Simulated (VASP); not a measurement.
Wanted: the native input for a VASP 6.6.1 run.

| Quantity | Value |
| --- | --- |
| Task | single point |
| Functional | PBE |
| Potentials or basis | VASP PAW PBE potentials, release 64 (Te, Pt) |
| Cutoff | 520 eV |
| k mesh | 6 × 6 × 6 |
| Occupations | fermi-dirac, width 0.02 eV |
| Spin | no spin polarisation |
| Dipole correction | no |
| Further INCAR settings | ALGO = Fast; EDIFF = 1e-06; NBANDS = 36 |

The structure of Te4Pt3 lies in POSCAR:

```
Te4Pt3
1.0
    1.9991701602      1.1542214302     12.0406986967
   -1.9991701602      1.1542214302     12.0406986967
    0.0000000000     -2.3084428603     12.0406986967
Te Pt
4 3
Direct
    0.4463308216      0.4463308216      0.4463308216
    0.5536691784      0.5536691784      0.5536691784
    0.2951839180      0.2951839180      0.2951839180
    0.7048160820      0.7048160820      0.7048160820
    0.0000000000      0.0000000000      0.0000000000
    0.1463958333      0.1463958333      0.1463958333
    0.8536041667      0.8536041667      0.8536041667
```

These files were run (other wordings do the same):

INCAR

```
PREC = Accurate ; ENCUT = 520
EDIFF = 1E-6 ; ISMEAR = -1
SIGMA = 0.02 ; LREAL = False
LASPH = True ; NELM = 80
ALGO = Fast ; ISIF = 2
LWAVE = False ; LCHARG = False
GGA = PE ; NBANDS = 36
```

KPOINTS

```
Automatic mesh
0
Gamma
  6 6 6
```

Potentials or basis: VASP PAW PBE potentials, release 64 (Te, Pt).

Command:

```bash
$ cat potpaw_PBE.64/Te/POTCAR potpaw_PBE.64/Pt/POTCAR > POTCAR
$ mpirun -np 1 vasp_std > vasp.out
```

Results of the run:

The pressure is 3.3 GPa. The largest force is 0.240 eV/Å and the band gap on the k mesh is none (metal or under the smearing width).

It took 32 min on 1 thread of Intel(R) Xeon(R) 6975P-C (Granite Rapids), on a shared host, peak memory 1.5 GiB.
